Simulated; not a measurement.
## InTe: do energies and stresses tell the same story?

These are results of DFT PBE, scalar-relativistic, plane waves, PAW, not measurements.

Settings: cutoff 420 eV, Γ-centred mesh 12×12×12 on the computed 2-atom cell, Gaussian smearing of 0.10 eV; no spin polarisation.

Relaxed cell: Pm-3m, a = 3.883 Å, b = 3.883 Å, c = 3.883 Å, α = 90.00°, β = 90.00°, γ = 90.00°, 2 atoms in the primitive cell. Whether it is the stable form of this composition wasn't checked.

Energies at zero smearing and pressures from the stress tensor, at volumes with shape and atoms relaxed:
| V (Å³/atom) | E − E(first) (meV/atom) | P (GPa) |
| --- | --- | --- |
| 25.763 | 0.00 | 6.41 |
| 26.641 | -29.39 | 4.39 |
| 27.520 | -48.60 | 2.66 |
| 28.398 | -59.00 | 1.22 |
| 29.276 | -62.38 | 0.03 |
| 30.154 | -59.66 | -0.99 |
| 31.033 | -51.75 | -1.86 |
| 32.204 | -34.61 | -2.79 |

Task: Check P = −dE/dV between neighbouring volumes, and get the bulk modulus from the pressures alone.

Result: With 1 eV/Å³ = 160.2 GPa:
| middle V (Å³/atom) | −ΔE/ΔV (GPa) | mean P (GPa) |
| --- | --- | --- |
| 26.202 | 5.361 | 5.400 |
| 27.080 | 3.504 | 3.525 |
| 27.959 | 1.898 | 1.943 |
| 28.837 | 0.616 | 0.628 |
| 29.715 | -0.495 | -0.481 |
| 30.594 | -1.443 | -1.428 |
| 31.618 | -2.346 | -2.324 |

The two differ by 0.05 GPa at most. The mean of two end pressures misses the average over a step by about ΔV² P″/12, up to 0.03 GPa here; with that taken off 0.03 GPa remains. The stress is the derivative of the free energy, not of the energy at zero smearing, and with free energies 0.01 GPa remains. Around V = 29.276 Å³/atom, the two neighbours give B = −V ΔP/ΔV = 29.276 × 2.22 / 1.757 = 37.0 GPa, against B0 = 36.8 GPa from the Birch–Murnaghan fit of the energies.

Wall-clock times with 2 atoms in the input, where recorded: PBE single point (8 runs), 3.6 to 20 s each; PBE cell relaxation, 14 s. They ran on one thread of Arm Neoverse V2. Launch command: `dft run input.yaml --threads 1 --pin off --max-ram 2560MiB --backend cpu --events-out ev --progress --plain --runs-dir out`. The times give a sense of scale, and aren't a controlled comparison. The hosts were shared with other jobs. The program was a development build.
